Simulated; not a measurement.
Structure: an 8-atom cell of CsHF₂ (I4/mcm) from a materials database, at its r2SCAN minimum. The symmetry is I4/mcm (No. 140, tetragonal); a = 6.113 Å, c = 7.817 Å in the conventional setting, 18.26 Å³ an atom. Cs has 8 F at 3.09 Å; H has 2 F at 1.14 Å; F has 1 H at 1.14 Å and 4 Cs at 3.09 Å.

```
CELL_PARAMETERS angstrom
-3.05646 3.05646 3.90842
3.05646 -3.05646 3.90842
3.05646 3.05646 -3.90842
ATOMIC_POSITIONS crystal
Cs 0.75000 0.75000 0.00000
Cs 0.25000 0.25000 0.00000
H 0.50000 0.00000 0.50000
H 0.00000 0.50000 0.50000
F 0.36831 0.86831 0.23662
F 0.86831 0.63169 0.50000
F 0.63169 0.13169 0.76338
F 0.13169 0.36831 0.50000
```

4 runs of the program on this cell differ in the functional (and in the settings that go with it). Levels are in eV from each run's valence top; v1 is the last filled band, c1 the first empty one.

Run A, mean stress +0.6 GPa (compression positive):

| point | v5 | v3 | v1 | c1 | c2 | c3 |
| --- | --- | --- | --- | --- | --- | --- |
| Γ | -0.28 | -0.13 | 0.00 | 8.62 | 10.02 | 10.43 |
| X | -0.58 | -0.34 | -0.14 | 10.15 | 10.55 | 10.98 |
| P | -0.44 | -0.36 | -0.30 | 10.63 | 10.63 | 11.28 |
| N | -0.48 | -0.36 | -0.18 | 10.66 | 10.66 | 11.88 |

Run B, mean stress +0.5 GPa (compression positive):

| point | v5 | v3 | v1 | c1 | c2 | c3 |
| --- | --- | --- | --- | --- | --- | --- |
| Γ | -0.28 | -0.14 | 0.00 | 9.39 | 10.79 | 11.21 |
| X | -0.59 | -0.35 | -0.14 | 10.92 | 11.33 | 11.75 |
| P | -0.45 | -0.37 | -0.30 | 11.41 | 11.41 | 12.06 |
| N | -0.49 | -0.36 | -0.18 | 11.44 | 11.44 | 12.66 |

Run C, mean stress +1.8 GPa (compression positive):

| point | v5 | v3 | v1 | c1 | c2 | c3 |
| --- | --- | --- | --- | --- | --- | --- |
| Γ | -0.34 | -0.11 | 0.00 | 6.66 | 8.01 | 8.44 |
| X | -0.49 | -0.38 | -0.10 | 8.17 | 8.49 | 8.92 |
| P | -0.42 | -0.34 | -0.30 | 8.64 | 8.64 | 9.20 |
| N | -0.48 | -0.38 | -0.15 | 8.65 | 8.65 | 9.82 |

Run D, mean stress 0.0 GPa (compression positive):

| point | v5 | v3 | v1 | c1 | c2 | c3 |
| --- | --- | --- | --- | --- | --- | --- |
| Γ | -0.30 | -0.11 | 0.00 | 7.33 | 8.73 | 9.09 |
| X | -0.49 | -0.33 | -0.11 | 8.81 | 9.24 | 9.74 |
| P | -0.39 | -0.32 | -0.31 | 9.31 | 9.31 | 9.93 |
| N | -0.43 | -0.38 | -0.16 | 9.30 | 9.30 | 10.52 |

Task: Match the runs to PBE, r2SCAN, HSE06, PBE0.

Result: A is HSE06, B is PBE0, C is PBE, D is r2SCAN. In order of the gap: PBE 6.66, r2SCAN 7.33, HSE06 8.62, PBE0 9.39 eV. The stress vanishes for r2SCAN, which relaxed the cell.

Calculated for a static, non-magnetic cell.

Spin-orbit coupling is left out.

The program warns that its thresholds are loose for a hybrid's stress.

The meshes of the hybrids are coarse, so their gaps aren't converged to the digits shown.

Wall times with 8 atoms in the input: PBE band structure, 4.1 s; r2SCAN single point, 5.1 s; PBE relaxation, 14 s; r2SCAN relaxation, 17 s; HSE06 single point, 76 s; PBE0 single point, 77 s. They ran on 4 threads of Arm Neoverse V2. Launch command: `dft run input.yaml --threads 4 --pin off --max-ram 5529MiB --backend cpu --events-out ev --progress --plain --runs-dir out`. This isn't a like-for-like benchmark. The hosts were shared, so the times are rough. The program was a development build.
